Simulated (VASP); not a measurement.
**FeBiO3: equation of state with PBE**

FeBiO3:

```
Bi Fe O
1.0
     2.83118    1.63458    2.40660
    -2.83118    1.63458    2.40660
     0.00000   -3.26916    2.40660
Bi Fe O
1 1 3
Direct
  0.52920 0.52920 0.52920
  0.95076 0.95076 0.95076
  0.43253 0.90734 0.90734
  0.90734 0.43253 0.90734
  0.90734 0.90734 0.43253
```

Measurements of this composition are mostly on another form, of space group No. 161.

```yaml
Program: VASP 6.6.1
Task: equation of state
Functional: PBE
Potentials_or_basis: VASP PAW PBE potentials, release 64 (Bi_d, Fe, O)
Cutoff: 520 eV
k_mesh: 7 × 7 × 7
Occupations: fermi-dirac, width 0.05 eV
Spin: collinear spin, ferromagnetic start
Starting_moments: "[0.0, 3.0, 0.0, 0.0, 0.0] μB"
```

```yaml
Equilibrium_volume: 13.14 Å³/atom
Bulk_modulus_at_fixed_shape_and_positions: 125 GPa
Pressure_derivative_of_the_bulk_modulus: "5.4 (rough: it moves with the points fitted)"
```

Energy against volume, from the lowest point:
```tsv
volume (Å³/atom)	energy (meV/atom)
12.563	10.80
12.830	3.02
13.097	0.00
13.365	1.61
13.632	6.91
13.899	15.32
14.167	27.03
```

All runs of the series together: 20 min on 1 thread of Intel(R) Xeon(R) Platinum 8559C (Emerald Rapids), on a shared host.

Caveat: the fit is doubtful: noisy points or a state that changes with volume; the cell was scaled at fixed shape and fractional positions, which overstates the stiffness of a crystal with free parameters, most of all of layers and chains.
